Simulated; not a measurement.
# Si on a Sn site in SnO2, calculated

All numbers are calculated (PBE, no spin polarisation, no spin-orbit coupling; PAW set soft_2, 420 eV, k-mesh 2×2×2 shifted by half a step), not measured.

The relaxed host crystal (Kohn–Sham gap 0.68 eV):

```
Sn O
1.0
     4.82719    0.00000    0.00000
     0.00000    4.82719    0.00000
     0.00000    0.00000    3.23815
Sn O
2 4
Cartesian
  2.4136 2.4136 1.6191
  0.0000 0.0000 0.0000
  0.9337 3.8935 1.6191
  3.8935 0.9337 1.6191
  1.4799 1.4799 0.0000
  3.3473 3.3473 0.0000
```

Supercell of 48 atoms, rows of the matrix [[1,1,-2],[-1,1,2],[1,-1,2]] times the cell vectors; Si on a Sn site at (0.500, 0.500, 0.500) in fractions of the cell above. Atoms are relaxed at the host's cell.

Problem. How does the lattice relax around the defect, and where do the electrons go?

Solution. Distances from the Si atom (Å), by shell of the perfect crystal:

```csv
shell,perfect crystal,"relaxed, charge 0"
6 O,2.09,1.89 (1.88 to 1.91)
2 Sn,3.24,3.17
```

```
charge  gap of the cell on the mesh (eV)           carriers
     0                              1.57  none in the bands
```

On this mesh the host's own supercell has a gap of 1.81 eV.

Formation energy of the neutral defect: -1.47 eV, taking atoms from and to the elements' standard states (no corrections for gases), so it belongs to those chemical potentials alone.

A negative value doesn't mean that the atoms enter by themselves: with the elements as reservoirs, compounds of them would form first.

Relaxed cell at charge 0:

```
SnO2 Si_Sn charge 0
1.0
     4.8272    4.8272   -6.4763
    -4.8272    4.8272    6.4763
     4.8272   -4.8272    6.4763
Si Sn O
1 15 32
Direct
  0.5000 0.3750 0.3750
  0.5000 0.6198 0.6198
  0.5000 0.8750 0.8750
  0.5000 0.1302 0.1302
  0.0000 0.8750 0.3750
  0.0000 0.1250 0.6250
  0.0000 0.3750 0.8750
  0.0000 0.6250 0.1250
  0.0047 0.0038 0.0038
  0.0047 0.2509 0.2509
  0.9953 0.4991 0.4991
  0.9953 0.7462 0.7462
  0.5000 0.4952 0.0074
  0.5000 0.7426 0.2548
  0.5000 0.0074 0.4952
  0.5000 0.2548 0.7426
  0.5000 0.5147 0.2353
  0.5000 0.7797 0.4734
  0.5000 0.0333 0.7167
  0.5000 0.2766 0.9703
  0.9926 0.0240 0.2186
  0.0000 0.2792 0.4708
  0.0074 0.5314 0.7260
  0.0000 0.7792 0.9708
  0.5000 0.2353 0.5147
  0.5000 0.4734 0.7797
  0.5000 0.7167 0.0333
  0.5000 0.9703 0.2766
  0.0074 0.7260 0.5314
  0.0000 0.9708 0.7792
  0.9926 0.2186 0.0240
  0.0000 0.4708 0.2792
  0.3201 0.1755 0.1755
  0.3201 0.3945 0.3945
  0.3064 0.6515 0.6515
  0.3064 0.9049 0.9049
  0.8068 0.6506 0.1561
  0.8068 0.9007 0.4062
  0.8068 0.1561 0.6506
  0.8068 0.4062 0.9007
  0.6799 0.3555 0.3555
  0.6799 0.5745 0.5745
  0.6936 0.8451 0.8451
  0.6936 0.0985 0.0985
  0.1932 0.8493 0.3438
  0.1932 0.0994 0.5939
  0.1932 0.3438 0.8493
  0.1932 0.5939 0.0994
```

Caveats: semilocal functionals make gaps too small, which shifts levels too; small supercell, so energies and levels can be off by tenths of an eV; the atoms kept the symmetry of the start, so a distorted state could lie lower.

Time and hardware: 4 of the runs behind this (inputs of 6 to 48 atoms) needed 2.2 to 47 s of wall time each, on 8 threads of Arm Neoverse V1. For example: PBE single point (48 atoms), 5.4 s; PBE cell relaxation (6 atoms), 8.3 s; PBE relaxation (48 atoms), 47 s. Launch command: `dft run input.yaml --threads 8 --pin off --max-ram 16384MiB --backend cpu --events-out ev --progress --plain --runs-dir out`. The times give a sense of scale, and aren't a controlled comparison. The machines were shared with other jobs. The program was a development build.
